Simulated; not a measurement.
Calculated quadrupolar parameters for LiNbO₃

The cell is an entry of the Crystallography Open Database (COD) whose atoms were relaxed with PBE, the cell held.

```cif
data_LiNbO3
_symmetry_space_group_name_H-M 'R-3:H'
_symmetry_Int_Tables_number 148
_cell_length_a 5.2120
_cell_length_b 5.2120
_cell_length_c 14.3560
_cell_angle_alpha 90.000
_cell_angle_beta 90.000
_cell_angle_gamma 120.000
loop_
_atom_site_label
_atom_site_type_symbol
_atom_site_symmetry_multiplicity
_atom_site_Wyckoff_symbol
_atom_site_fract_x
_atom_site_fract_y
_atom_site_fract_z
Li Li 6 c 0.0000 0.0000 0.6435
Nb Nb 6 c 0.0000 0.0000 0.8560
O O 18 f 0.3615 0.9841 0.4223
```

One atom of each set is listed; the run and its k-mesh use a cell of 10 atoms with edges of 5.65, 5.65, 5.65 Å.

Computed with an electronic-structure code: DFT, PBEsol, plane waves and PAW, scalar-relativistic, 420 eV cutoff, Γ-centred 7×7×7 k-points, Fermi–Dirac smearing 0.02 eV.

V_zz is the principal component of the electric field gradient with the largest magnitude, η = (V_xx − V_yy)/V_zz and C_Q = eQV_zz/h.

6Li: I = 1, Q = -0.8080 mb; Nb-93: I = 9/2, Q = -320.0 mb; 17O: I = 5/2, Q = -25.58 mb. Q values from Pyykkö, Mol. Phys. 116, 1328 (2018).

```tsv
site	atoms	first shell	V_zz (10²¹ V/m²)	η	C_Q (MHz)
Li	2	6 O at 2.15–2.26 Å	0.040	0.00	-0.001
Nb	2	6 O at 1.89–2.14 Å	7.53	0.00	-58.2
O	6	2 Nb at 1.89–2.14 Å, 2 Li at 2.15–2.26 Å	1.89	0.77	-1.17
```

An axis of threefold or higher order runs through Li and Nb, so V_zz lies along it and η is zero.

The largest force is 0.3 eV/Å, so the atoms aren't at the calculated equilibrium and relaxing them would move these values. Without spin–orbit coupling (the program notes it for Nb) the gradients can shift by some per cent, and by up to a factor of two, as the program warns.

The run took 4.4 s of wall time (15 s of CPU time) and 0.68 GiB at its peak, on 4 threads of Intel Xeon Platinum 8488C (Sapphire Rapids) (x86_64; 16 cores open to the job, memory cap 8.0 GiB, no GPU), a shared host with a load of 0.3 a core.
